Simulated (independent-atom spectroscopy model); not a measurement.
Simulated ion backscattering from a thin film (Rutherford cross sections with L'Ecuyer screening, mean atomic weights, no energy loss or resonances); ideal resolution, and atoms about as light as the ion give no peak. Conditions: 2 MeV ⁴He ions, scattering angle 160°.

Task: Every element of the compound shows at least one peak. Which elements are present, and in what ratio?

| energy (keV) | relative intensity |
| --- | --- |
| 742 | 17.9 |
| 1356 | 24.7 |
| 1615 | 64.0 |
| 1687 | 100.0 |

In this model the signal per atom, relative to the largest, is 0.0358 for the peak at 742, 0.247 for the peak at 1356, 0.640 for the peak at 1615, 1.00 for the peak at 1687.

Result: CaZrGeO₅. Assignments: 742 O, 1356 Ca, 1615 Ge, 1687 Zr. Intensity over signal per atom gives O 17.9/0.0358 ≈ 500, Ca 24.7/0.247 ≈ 100, Ge 64.0/0.640 ≈ 100, Zr 100.0/1.00 ≈ 100, in the ratio 5 : 1 : 1 : 1.
